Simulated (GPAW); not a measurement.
# CdS (Greenockite) (P6_3mc) in GPAW: settings compared

Aim: see how the results for CdS (Greenockite) move with the level of theory and the settings. Levels: r2SCAN+D4, PBEsol. Tasks: relaxation of cell and atoms.

Everything below comes from runs of GPAW 26.7.0. Logs are shortened: lines on timing, memory, paths and dates and some standing lists are left out, and cuts for length are marked. The log counts tension as positive stress, the text compression.

## Step 1: The structure

The structure is hexagonal, space group P6_3mc (No. 186). The conventional cell has a = 4.150 Å, b = 4.150 Å, c = 6.737 Å, α = 90.00°, β = 90.00°, γ = 120.00°. Around Cd (site symmetry 3m) lie 4 S at 2.53 to 2.54 Å. Around S (site symmetry 3m) lie 4 Cd at 2.53 to 2.54 Å.

## Step 2: Relaxation of cell and atoms, r2SCAN+D4

File run.py:

```python
from ase.calculators.mixing import SumCalculator
from ase.filters import FrechetCellFilter
from ase.io import read, write
from ase.optimize import BFGS
from dftd4.ase import DFTD4
from gpaw import GPAW, PW

atoms = read('POSCAR')

calc = GPAW(mode=PW(600),
            xc='MGGA_X_R2SCAN+MGGA_C_R2SCAN',
            kpts={'size': (5, 5, 3), 'gamma': True},
            occupations={'name': 'fermi-dirac', 'width': 0.05},
            nbands=31,
            convergence={'density': 1e-05, 'energy': 1e-05},
            maxiter=150,
            txt='gpaw.txt')
atoms.calc = SumCalculator([calc, DFTD4(method='r2scan')])
opt = BFGS(FrechetCellFilter(atoms), trajectory='relax.traj', logfile='-')
done = opt.run(fmax=0.05, steps=40)
calc.write('gs.gpw')
write('result.traj', atoms)
print('Converged:', done)
print('Cell:', atoms.cell.cellpar().round(4))
print('Volume:', round(atoms.get_volume(), 4))
print(atoms.get_scaled_positions().round(5))
```

File POSCAR:

```
CdS
1.0
    4.1500000000      0.0000000000      0.0000000000
   -2.0750000000      3.5940054257      0.0000000000
    0.0000000000      0.0000000000      6.7370000000
Cd S
2 2
Direct
    0.6666666667      0.3333333333      0.5000000000
    0.3333333333      0.6666666667      0.0000000000
    0.6666666667      0.3333333333      0.8750000000
    0.3333333333      0.6666666667      0.3750000000
```

Potentials or basis: GPAW PAW data sets (gpaw-data 1.2.1), pw.

Started as:

```sh
OMP_NUM_THREADS=1 python run.py
```

gpaw.txt:

```text
__  _  _
 | _ |_)|_||  |
 |__||  | ||/\| - 26.7.0

Input parameters:
  mode=PW(ecut=600.0),
  convergence={'density': 1e-05, 'energy': 1e-05},
  kpts=MonkhorstPack(size=(5, 5, 3), gamma=True),
  maxiter=150,
  nbands=31,
  occupations=Occupations(name='fermi-dirac', width=0.05),
  xc=XC(name='MGGA_X_R2SCAN+MGGA_C_R2SCAN')

Diagonalizing LCAO Hamiltonian
Converting LCAO to pw mode

            S

            Cd
        S

        Cd

Atoms  # Å, Bohr magnetons
|   | symbol |         x |        y |        z |    initial magnetic moments |
|---|--------|-----------|----------|----------|-----------------------------|
| 0 |     Cd |  2.075000 | 1.198002 | 3.368500 | ( 0.0000,  0.0000,  0.0000) |
| 1 |     Cd | -0.000000 | 2.396004 | 0.000000 | ( 0.0000,  0.0000,  0.0000) |
| 2 |      S |  2.075000 | 1.198002 | 5.894875 | ( 0.0000,  0.0000,  0.0000) |
| 3 |      S | -0.000000 | 2.396004 | 2.526375 | ( 0.0000,  0.0000,  0.0000) |

Unit cell  # Å
| periodic |         x |        y |        z |  lengths |     angles |
|----------|-----------|----------|----------|----------|------------|
|      yes |  4.150000 | 0.000000 | 0.000000 | 4.150000 |  90.000000 |
|      yes | -2.075000 | 3.594005 | 0.000000 | 4.150000 |  90.000000 |
|      yes |  0.000000 | 0.000000 | 6.737000 | 6.737000 | 120.000000 |

Number of symmetries: 6
Symmetry operations  # r_c * U_cc + t_c -> r_c
|   | kind |            matrix            |
|---|------|------------------------------|
| 0 |  σ   |  1, 1, 0,  0,-1, 0,  0, 0, 1 |
| 1 |  E   |  1, 0, 0,  0, 1, 0,  0, 0, 1 |
| 2 |  C3  |  0, 1, 0, -1,-1, 0,  0, 0, 1 |
| 3 |  σ   |  0,-1, 0, -1, 0, 0,  0, 0, 1 |
| 4 |  σ   | -1, 0, 0,  1, 1, 0,  0, 0, 1 |
| 5 |  C3  | -1,-1, 0,  1, 0, 0,  0, 0, 1 |

BZ-sampling:
  Number of BZ points: 75
  Number of IBZ points: 12
[... 119 lines left out ...]
xc functional:
  name: MGGA_X_R2SCAN+MGGA_C_R2SCAN with 2 nearest neighbor stencil

convergence criteria:
- Maximum integral of absolute [dens]ity change: 1e-05 electrons / valence electron
- Maximum [total energy] change in last 3 cyles: 1e-05 eV / valence electron
- Maximum integral of absolute [eigenst]ate change: 4e-08 eV^2 / valence electron
maximum number of iterations: 150

SCF iterations
|iter     | |      energy | eigst |  dens |
|---------|-|-------------|-------|-------|
|iter:   1| |  -54.238488 | -0.34 |       |
|iter:   2| |  -49.159326 | -1.22 | -1.17 |
|iter:   3| |-146057301.393589 | +7.23 | -1.14 |
|iter:   4| |  -37.230913 | +2.36 | +2.81 |
|iter:   5| |  -48.977585 | +0.80 | -0.54 |
|iter:   6| |  -48.689863 | -0.98 | -1.51 |
|iter:   7| |  -48.674286 | -2.42 | -1.89 |
|iter:   8| |  -48.675159 | -3.87 | -2.44 |
|iter:   9| |  -48.675023 | -4.96 | -3.02 |
|iter:  10| |  -48.675039c| -6.06 | -3.54 |
|iter:  11| |  -48.675043c| -6.52 | -3.74 |
|iter:  12| |  -48.675044c| -7.47c| -4.44 |
|iter:  13| |  -48.675044c| -8.06c| -4.88 |
|iter:  14| |  -48.675044c| -8.46c| -5.34c|

Converged in 14 steps
Energy contributions relative to reference atoms: (reference = -326061.476468)

Energy contributions:
  Kinetic:          49.765403
  Coulomb:         -44.427665
  Zero:             -0.065376
  External:          0.000000
  Xc:              -53.947405
  Entropy:          -0.000000
  Spinorbit:         0.000000
  ----------------------------
  Free energy:     -48.675044
  Extrapolated:    -48.675044
[... 28 lines left out ...]
Gap: 1.621 eV
Transition (v -> c):
  (s=0, k=0, n=17, [0.00, 0.00, 0.00]) -> (s=0, k=0, n=18, [0.00, 0.00, 0.00])
No difference between direct/indirect transitions

Stress tensor  # eV/Ang^3
|         x |         y |         z |
|-----------|-----------|-----------|
| -0.002505 |  0.000000 |  0.000000 |
| -0.000000 | -0.002505 | -0.000000 |
|  0.000000 | -0.000000 | -0.005999 |

Forces  # eV/Ang
|        x |        y |        z |
|----------|----------|----------|
|  0.00000 |  0.00000 | -0.06930 |  # Cd   0
|  0.00000 | -0.00000 | -0.06929 |  # Cd   1
| -0.00000 |  0.00000 |  0.06860 |  # S    2
|  0.00000 |  0.00000 |  0.06859 |  # S    3

Interpolating wave functions to new cell

            S

            Cd
        S

        Cd

Atoms  # Å, Bohr magnetons
|   | symbol |         x |        y |         z |    initial magnetic moments |
|---|--------|-----------|----------|-----------|-----------------------------|
| 0 |     Cd |  2.074643 | 1.197796 |  3.367994 | ( 0.0000,  0.0000,  0.0000) |
| 1 |     Cd | -0.000000 | 2.395591 | -0.000989 | ( 0.0000,  0.0000,  0.0000) |
| 2 |      S |  2.074643 | 1.197796 |  5.896700 | ( 0.0000,  0.0000,  0.0000) |
| 3 |      S | -0.000000 | 2.395591 |  2.527717 | ( 0.0000,  0.0000,  0.0000) |

Unit cell  # Å
| periodic |         x |         y |        z |  lengths |     angles |
|----------|-----------|-----------|----------|----------|------------|
|      yes |  4.149286 | -0.000000 | 0.000000 | 4.149286 |  90.000000 |
|      yes | -2.074643 |  3.593387 | 0.000000 | 4.149286 |  90.000000 |
|      yes |  0.000000 |  0.000000 | 6.737966 | 6.737966 | 120.000000 |

Number of symmetries: 6
Symmetry operations  # r_c * U_cc + t_c -> r_c
|   | kind |            matrix            |
|---|------|------------------------------|
| 0 |  σ   |  1, 1, 0,  0,-1, 0,  0, 0, 1 |
| 1 |  E   |  1, 0, 0,  0, 1, 0,  0, 0, 1 |
| 2 |  C3  |  0, 1, 0, -1,-1, 0,  0, 0, 1 |
| 3 |  σ   |  0,-1, 0, -1, 0, 0,  0, 0, 1 |
| 4 |  σ   | -1, 0, 0,  1, 1, 0,  0, 0, 1 |
| 5 |  C3  | -1,-1, 0,  1, 0, 0,  0, 0, 1 |

BZ-sampling:
  Number of BZ points: 75
  Number of IBZ points: 12
[... 187 lines left out ...]
Gap: 1.621 eV
Transition (v -> c):
  (s=0, k=0, n=17, [0.00, 0.00, 0.00]) -> (s=0, k=0, n=18, [0.00, 0.00, 0.00])
No difference between direct/indirect transitions

Stress tensor  # eV/Ang^3
|         x |         y |         z |
|-----------|-----------|-----------|
| -0.002804 | -0.000000 | -0.000000 |
| -0.000000 | -0.002804 |  0.000000 |
| -0.000000 |  0.000000 | -0.005608 |

Forces  # eV/Ang
|        x |       y |        z |
|----------|---------|----------|
|  0.00000 | 0.00000 | -0.05700 |  # Cd   0
|  0.00000 | 0.00000 | -0.05680 |  # Cd   1
|  0.00000 | 0.00000 |  0.05610 |  # S    2
| -0.00000 | 0.00000 |  0.05579 |  # S    3

Diagonalizing LCAO Hamiltonian
Converting LCAO to pw mode

            S

            Cd
        S

        Cd

Atoms  # Å, Bohr magnetons
|   | symbol |         x |        y |         z |    initial magnetic moments |
|---|--------|-----------|----------|-----------|-----------------------------|
| 0 |     Cd |  2.072971 | 1.196830 |  3.365498 | ( 0.0000,  0.0000,  0.0000) |
| 1 |     Cd | -0.000000 | 2.393661 | -0.005492 | ( 0.0000,  0.0000,  0.0000) |
| 2 |      S |  2.072971 | 1.196830 |  5.904687 | ( 0.0000,  0.0000,  0.0000) |
| 3 |      S | -0.000000 | 2.393661 |  2.533656 | ( 0.0000,  0.0000,  0.0000) |

Unit cell  # Å
| periodic |         x |         y |         z |  lengths |     angles |
|----------|-----------|-----------|-----------|----------|------------|
|      yes |  4.145942 | -0.000000 | -0.000000 | 4.145942 |  90.000000 |
|      yes | -2.072971 |  3.590491 |  0.000000 | 4.145942 |  90.000000 |
|      yes | -0.000000 |  0.000000 |  6.742012 | 6.742012 | 120.000000 |

Number of symmetries: 2
Symmetry operations  # r_c * U_cc + t_c -> r_c
|   | kind |            matrix            |
|---|------|------------------------------|
| 0 |  E   |  1, 0, 0,  0, 1, 0,  0, 0, 1 |
| 1 |  σ   |  0,-1, 0, -1, 0, 0,  0, 0, 1 |

BZ-sampling:
  Number of BZ points: 75
  Number of IBZ points: 24

  Monkhorst-Pack size: [5, 5, 3]
  Monkhorst-Pack shift: [0, 0, 0]

K-points  # in reciprocal-cell coordinates
|     |                                coordinates |     weight |
|-----|--------------------------------------------|------------|
|   0 | (  0.00000000,   0.00000000,   0.00000000) | 0.01333333 |
|   1 | (  0.00000000,   0.00000000,   0.33333333) | 0.02666667 |
|   2 | (  0.20000000,  -0.20000000,  -0.33333333) | 0.02666667 |
|   3 | (  0.20000000,  -0.20000000,   0.00000000) | 0.02666667 |
|   4 | (  0.20000000,  -0.20000000,   0.33333333) | 0.02666667 |
|   5 | (  0.20000000,   0.00000000,  -0.33333333) | 0.05333333 |
|   6 | (  0.20000000,   0.00000000,   0.00000000) | 0.05333333 |
|   7 | (  0.20000000,   0.00000000,   0.33333333) | 0.05333333 |
|   8 | (  0.20000000,   0.20000000,   0.00000000) | 0.02666667 |
[... 103 lines left out ...]
xc functional:
  name: MGGA_X_R2SCAN+MGGA_C_R2SCAN with 2 nearest neighbor stencil

convergence criteria:
- Maximum integral of absolute [dens]ity change: 1e-05 electrons / valence electron
- Maximum [total energy] change in last 3 cyles: 1e-05 eV / valence electron
- Maximum integral of absolute [eigenst]ate change: 4e-08 eV^2 / valence electron
maximum number of iterations: 150

SCF iterations
|iter     | |      energy | eigst |  dens |
|---------|-|-------------|-------|-------|
|iter:   1| |  -54.236832 | -0.34 |       |
|iter:   2| |  -49.159481 | -1.23 | -1.17 |
|iter:   3| |-145312572.000946 | +7.22 | -1.14 |
|iter:   4| |  -37.216114 | +2.37 | +2.80 |
|iter:   5| |  -48.976629 | +0.80 | -0.54 |
|iter:   6| |  -48.690189 | -0.98 | -1.51 |
|iter:   7| |  -48.674683 | -2.41 | -1.89 |
|iter:   8| |  -48.675575 | -3.86 | -2.44 |
|iter:   9| |  -48.675443 | -4.96 | -3.02 |
|iter:  10| |  -48.675460c| -6.05 | -3.53 |
|iter:  11| |  -48.675464c| -6.59 | -3.78 |
|iter:  12| |  -48.675464c| -7.49c| -4.43 |
|iter:  13| |  -48.675464c| -8.14c| -4.89 |
|iter:  14| |  -48.675464c| -8.34c| -5.19c|

Converged in 14 steps
Energy contributions relative to reference atoms: (reference = -326061.476468)

Energy contributions:
  Kinetic:          49.917506
  Coulomb:         -44.548176
  Zero:             -0.065787
  External:          0.000000
  Xc:              -53.979007
  Entropy:          -0.000000
  Spinorbit:         0.000000
  ----------------------------
  Free energy:     -48.675464
  Extrapolated:    -48.675464
[... 28 lines left out ...]
Gap: 1.624 eV
Transition (v -> c):
  (s=0, k=0, n=17, [0.00, 0.00, 0.00]) -> (s=0, k=0, n=18, [0.00, 0.00, 0.00])
No difference between direct/indirect transitions

Stress tensor  # eV/Ang^3
|         x |         y |         z |
|-----------|-----------|-----------|
| -0.004228 |  0.000002 |  0.000000 |
|  0.000002 | -0.004226 | -0.000000 |
|  0.000000 | -0.000000 | -0.003947 |

Forces  # eV/Ang
|        x |        y |        z |
|----------|----------|----------|
|  0.00000 | -0.00000 | -0.00073 |  # Cd   0
| -0.00000 |  0.00000 | -0.00095 |  # Cd   1
|  0.00000 | -0.00000 |  0.00045 |  # S    2
| -0.00000 |  0.00000 |  0.00073 |  # S    3

# Writing to gs.gpw (mode='')
```

Run time: 6 min. Hardware: 1 thread of Arm Neoverse V1, shared host; peak memory 0.59 GiB.

What came out:

```
Free energy                            : -49.1430 eV
Relaxed volume                         : 25.09 Å³/atom
Relaxed cell                           : a = 4.146 Å, b = 4.146 Å, c = 6.742 Å, α = 90.00°, β = 90.00°, γ = 120.00°
Space group after relaxing (to 0.05 Å) : P6_3mc (No. 186)
Energy gained by relaxing              : 0.2 meV/atom
Ionic steps                            : 3
Pressure after relaxing                : 0.0 GPa
Band gap on the k mesh                 : 1.62 eV, direct
Dispersion energy per atom             : -0.117 eV
```

Step by step:
```
step  energy change (eV)  largest force (eV/Å)  pressure (GPa)  volume (Å³)
   1              0.0000                0.0692           -0.12       100.48
   2             -0.0003                0.0570           -0.11       100.46
   3             -0.0010                0.0009           -0.05       100.36
```

Final structure:
```xyz
4
Lattice="4.1459 0.0000 0.0000 -2.0730 3.5905 0.0000 0.0000 0.0000 6.7420" Properties=species:S:1:pos:R:3 pbc="T T T"
Cd    2.0730    1.1968    3.3655
Cd    0.0000    2.3937   -0.0055
S     2.0730    1.1968    5.9047
S     0.0000    2.3937    2.5337
```

Caveat: the real-space grid changes only in steps as the cell moves; the PAW data sets were made with another functional, which shifts forces and pressure a little.

## Step 3: Relaxation of cell and atoms, PBEsol

File run.py:

```python
from ase.filters import FrechetCellFilter
from ase.io import read, write
from ase.optimize import FIRE
from gpaw import GPAW, PW, setup_paths

setup_paths.insert(0, '.')

atoms = read('CdS.xyz')

calc = GPAW(mode=PW(600),
            xc='PBEsol',
            kpts={'size': (5, 5, 3), 'gamma': True},
            occupations={'name': 'fermi-dirac', 'width': 0.05},
            nbands=31,
            convergence={'density': 1e-06, 'energy': 1e-06, 'eigenstates': 1e-10},
            maxiter=150,
            txt='gpaw.txt')
atoms.calc = calc
opt = FIRE(FrechetCellFilter(atoms), trajectory='relax.traj', logfile='-')
done = opt.run(fmax=0.01, steps=40)
calc.write('gs.gpw')
write('result.traj', atoms)
print('Converged:', done)
print('Cell:', atoms.cell.cellpar().round(4))
print('Volume:', round(atoms.get_volume(), 4))
print(atoms.get_scaled_positions().round(5))
```

File CdS.xyz:

```xyz
4
Lattice="4.1500000000 0.0000000000 0.0000000000 -2.0750000000 3.5940054257 0.0000000000 0.0000000000 0.0000000000 6.7370000000" Properties=species:S:1:pos:R:3 pbc="T T T"
Cd     2.0750000002      1.1980018084      3.3685000000
Cd    -0.0000000002      2.3960036173      0.0000000000
S      2.0750000002      1.1980018084      5.8948750000
S     -0.0000000002      2.3960036173      2.5263750000
```

Potentials or basis: PAW data sets generated in the run's folder for this functional, pw.

Started as:

```sh
gpaw-setup -f PBEsol Cd S
OMP_NUM_THREADS=1 python run.py
```

Run time: 6.2 min. Hardware: 1 thread of Arm Neoverse V1, shared host; peak memory 0.26 GiB.

Results (log left out):

| Property | Result |
| --- | --- |
| Free energy | -14.0368 eV |
| Relaxed volume | 24.61 Å³/atom |
| Relaxed cell | a = 4.120 Å, b = 4.120 Å, c = 6.699 Å, α = 90.00°, β = 90.00°, γ = 120.00° |
| Space group after relaxing (to 0.05 Å) | P6_3mc (No. 186) |
| Energy gained by relaxing | 1.9 meV/atom |
| Ionic steps | 16 |
| Pressure after relaxing | 0.0 GPa |
| Largest force after relaxing | 0.003 eV/Å |
| Band gap on the k mesh | 1.08 eV, direct |

Forces on the atoms (eV/Å):
```
Cd   0.000  0.000 -0.003
Cd   0.000  0.000 -0.003
S    0.000  0.000  0.003
S    0.000  0.000  0.003
```

The path:
```csv
step,energy change (eV),largest force (eV/Å),pressure (GPa),volume (Å³)
1,0.0000,0.0618,-1.17,100.48
2,-0.0011,0.0547,-1.09,100.35
3,-0.0030,0.0411,-0.94,100.08
4,-0.0051,0.0227,-0.72,99.70
5,-0.0068,0.0020,-0.45,99.25
6,-0.0075,0.0176,-0.13,98.74
7,-0.0071,0.0286,0.19,98.23
8,-0.0071,0.0278,0.19,98.23
9,-0.0072,0.0260,0.18,98.24
10,-0.0072,0.0235,0.17,98.26
11,-0.0073,0.0203,0.15,98.28
12,-0.0073,0.0165,0.14,98.30
13,-0.0074,0.0121,0.12,98.33
14,-0.0074,0.0075,0.10,98.37
15,-0.0075,0.0022,0.07,98.41
16,-0.0075,0.0034,0.04,98.46
```

Final structure:
```
Cd S
1.0
     4.11970    0.00000    0.00000
    -2.05985    3.56776    0.00000
     0.00000    0.00000    6.69861
Cd S
2 2
Direct
  0.66667 0.33333 0.49927
  0.33333 0.66667 0.99927
  0.66667 0.33333 0.87573
  0.33333 0.66667 0.37573
```

Levels at points of the mesh, in eV from the valence-band top:
```
           k point  band 15  band 16  band 17  band 18  band 19  band 20  band 21  band 22
(0.00, 0.00, 0.00)    -0.79    -0.05     0.00     0.00     1.08     2.66     6.32     6.32
```

Caveat: the real-space grid changes only in steps as the cell moves. Expect the measured gap to be larger: semilocal functionals such as PBEsol lack the derivative discontinuity.
